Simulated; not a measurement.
TiSe2:

```
Se Ti
1.0
     3.53600    0.00000    0.00000
    -1.76800    3.06227    0.00000
     0.00000    0.00000    6.00400
Se Ti
2 1
Direct
  0.66667 0.33333 0.74480
  0.33333 0.66667 0.25520
  0.00000 0.00000 0.00000
```

| Property | Result |
| --- | --- |
| Program | unnamed code |
| Task | relaxation of cell and atoms |
| Functional | BLYP |
| Potentials or basis | built-in PAW |
| Cutoff | 420 eV (not typed: the program's choice for these potentials) |
| k mesh | 9 × 9 × 5 |
| Occupations | fermi-dirac, width 0.05 eV |
| Spin | no spin polarisation |

At the start: volume 21.67 Å³/atom.

Question: How do energy, volume and symmetry change on relaxing?

Answer: It ends after 25 steps and the volume is 35.13 Å³/atom (+62.1 %); space group P-3m1 (No. 164, to 0.05 Å).

The path:
| step | energy change (eV) | largest force (eV/Å) | volume (Å³) |
| --- | --- | --- | --- |
| 1 | 0.0000 | 0.1766 | 65.01 |
| 2 | -0.1261 | 0.1811 | 74.23 |
| 3 | -0.1506 | 0.0241 | 75.22 |
| 4 | -0.1661 | 0.0467 | 77.24 |
| 5 | -0.1678 | 0.0098 | 78.52 |
| 6 | -0.1679 | 0.0019 | 78.88 |
| 7 | -0.1794 | 0.0014 | 78.88 |
| 8 | -0.1866 | 0.0237 | 81.65 |
| 9 | -0.1916 | 0.0501 | 84.91 |
| 10 | -0.1929 | 0.0345 | 88.48 |
| 11 | -0.1932 | 0.0054 | 88.10 |
| 12 | -0.1974 | 0.0054 | 88.10 |
| 13 | -0.1992 | 0.0027 | 89.89 |
| 14 | -0.2013 | 0.0416 | 93.39 |
| 15 | -0.2021 | 0.0051 | 96.20 |
| 16 | -0.2018 | 0.0250 | 97.82 |
| 17 | -0.2021 | 0.0047 | 97.14 |
| 18 | -0.2050 | 0.0044 | 97.14 |
| 19 | -0.2057 | 0.0000 | 98.68 |
| 20 | -0.2066 | 0.0222 | 102.07 |
| 21 | -0.2066 | 0.0298 | 105.42 |
| 22 | -0.2067 | 0.0100 | 105.20 |
| 23 | -0.2067 | 0.0002 | 105.25 |
| 24 | -0.2067 | 0.0002 | 105.40 |
| 25 | -0.2085 | 0.0001 | 105.40 |

Final structure:
```xyz
3
Lattice="3.6397 0.0000 0.0000 -1.8198 3.1520 0.0000 0.0000 0.0000 9.1873" Properties=species:S:1:pos:R:3 pbc="T T T"
Se    1.8198    1.0507    7.6537
Se    0.0000    2.1014    1.5337
Ti    0.0000    0.0000    0.0000
```

Caveat: the volume moved by over 15 %; the plane-wave basis is chosen anew once the cell has moved, so the energies of steps on either side of that aren't comparable; this functional lacks dispersion, which binds the layers, so the pressure and a relaxed spacing across them are unreliable, and here the layers came unbound; the PAW data sets come from PBE, with cores solved anew for the run's functional, which leaves a small shift of forces and pressure.

The BLYP cell relaxation behind this (3 atoms in its input) took 77 s (wall time) on 2 threads of Arm Neoverse V2, with a peak memory of 0.46 GiB. Command: `dft run input.yaml --threads 2 --pin off --max-ram 5632MiB --backend cpu --events-out ev --progress --plain --runs-dir out`. The host was shared with other jobs. The program was a development build.
